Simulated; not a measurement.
**Equation of state of Hg$_{3}$Se$_{2}$Cl$_{2}$**

A database entry relaxed whole under r2SCAN (I2_13):

```
Hg Se Cl
1.0
    -4.58963    4.58963    4.58963
     4.58963   -4.58963    4.58963
     4.58963    4.58963   -4.58963
Hg Se Cl
6 4 4
Direct
  0.25000 0.55634 0.30634
  0.75000 0.94366 0.19366
  0.30634 0.25000 0.55634
  0.19366 0.75000 0.94366
  0.55634 0.30634 0.25000
  0.94366 0.19366 0.75000
  0.54631 0.54631 0.54631
  0.50000 0.00000 0.95369
  0.95369 0.50000 0.00000
  0.00000 0.95369 0.50000
  0.03046 0.03046 0.03046
  0.50000 0.00000 0.46954
  0.46954 0.50000 0.00000
  0.00000 0.46954 0.50000
```

The cell was scaled uniformly, its shape held, and the atoms relaxed at each volume with plane-wave PAW DFT (r2SCAN, 500 eV, 6×6×6 Γ-centred mesh, fermi-dirac occupations of width 0.020 eV; no spin, no spin-orbit coupling). One row is withheld.

```tsv
volume (Å³/atom)	energy over the lowest (meV/atom)	pressure (GPa)
25.965	9.1	1.84
26.518	4.0	1.18
27.070	?	?
27.623	0.0	0.02
28.175	0.7	-0.45
28.728	3.0	-0.87
29.280	6.7	-1.27
```

Question: Fit the pressures of the other rows to the third-order Birch-Murnaghan form.

Answer: With f = [(V₀/V)^(2/3) − 1]/2 and P = 3B₀f(1 + 2f)^(5/2)[1 + 3(B₀′ − 4)f/2], least squares gives V₀ = 27.66 Å³ an atom, B₀ = 25.3 GPa and B₀′ = 4.5; the rows miss the fit by 0.01 GPa. The slope of the energies differs from these pressures by less than 0.05 GPa.

Question: What does the withheld row hold?

Answer: The fit gives 0.57 GPa at 27.070 Å³; the run gave 0.58 GPa and 1.0 meV an atom.

Caveats: the shape of the cell was held; 0 K, fixed nuclei; the symmetry was kept, and this need not be the phase that is stable at 0 K; one mesh for all volumes; the relaxed cell lies far from the entry, by an error of the functional or of the entry; pressure is positive in compression.

Run times: 8 timed runs behind this (inputs of 14 atoms) took 56 s to 3.7 min of wall time each (median 3.2 min), on 4 threads of Intel Xeon 6975P-C (Granite Rapids). Launch command: `dft run input.yaml --threads 4 --pin off --max-ram 10240MiB --backend cpu --events-out ev --progress --plain --runs-dir out`. The hosts were shared, so the times are rough. The program was a development build.
